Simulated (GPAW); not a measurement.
Input of a GPAW 26.7.0 run:

File run.py:

```python
from ase.calculators.mixing import SumCalculator
from ase.eos import EquationOfState
from ase.io import Trajectory, read
from ase.units import GPa
from dftd3.ase import DFTD3
from gpaw import GPAW, PW

atoms = read('Ag.cif')

traj = Trajectory('eos.traj', 'w')
volumes, energies = [], []
for x in [0.94, 0.96, 0.98, 1.0, 1.02, 1.04, 1.06]:
    a = atoms.copy()
    a.set_cell(atoms.cell * x**(1 / 3), scale_atoms=True)
    calc = GPAW(mode=PW(600),
                xc='M06-L',
                kpts={'size': (11, 11, 11), 'gamma': True},
                occupations={'name': 'fermi-dirac', 'width': 0.05},
                nbands=18,
                convergence={'density': 1e-05, 'energy': 1e-05},
                maxiter=150,
                txt=f'eos-{x:.2f}.txt')
    a.calc = SumCalculator([calc, DFTD3(method='m06l', damping='d3zero')])
    energies.append(a.get_potential_energy())
    volumes.append(a.get_volume())
    p = -a.get_stress()[:3].mean() / GPa
    calc.write(f'eos-{x:.2f}.gpw')
    traj.write(a)
    print(f'{x:.2f} {volumes[-1]:10.4f} A^3 {energies[-1]:14.6f} eV {p:9.3f} GPa', flush=True)

v0, e0, B = EquationOfState(volumes, energies, eos='birchmurnaghan').fit()
print(f'V0 = {v0:.4f} A^3, E0 = {e0:.6f} eV, B0 = {B / GPa:.2f} GPa')
```

The input Ag.cif:

```cif
data_Ag
_cell_length_a 2.88888475
_cell_length_b 2.88888475
_cell_length_c 2.88888475
_cell_angle_alpha 60.00000000
_cell_angle_beta 60.00000000
_cell_angle_gamma 60.00000000
_space_group_name_H-M_alt 'P1'
_space_group_name_Hall 'P 1'
_space_group_IT_number 1
loop_
_space_group_symop_operation_xyz
'x,y,z'
loop_
_atom_site_label
_atom_site_type_symbol
_atom_site_symmetry_multiplicity
_atom_site_Wyckoff_symbol
_atom_site_fract_x
_atom_site_fract_y
_atom_site_fract_z
_atom_site_occupancy
Ag1 Ag 1 a 0.0000000000 0.0000000000 0.0000000000 1
```

Potentials or basis: GPAW PAW data sets (gpaw-data 1.2.1), pw.

Command:

```bash
$ OMP_NUM_THREADS=1 python run.py
```

(1) Predict the equilibrium volume.

(2) Estimate the bulk modulus.

Results:

(1) 17.88 Å³/atom (rough: see the caveat).

(2) 92 GPa (rough).

Caveat: the PAW data sets were made with another functional, which shifts forces and pressure a little.

Time and hardware: the M06-L+D3 equation of state behind this needed 5.4 min (wall time) on one thread of Intel Xeon 6975P-C (Granite Rapids). The host was shared, so the time is rough.
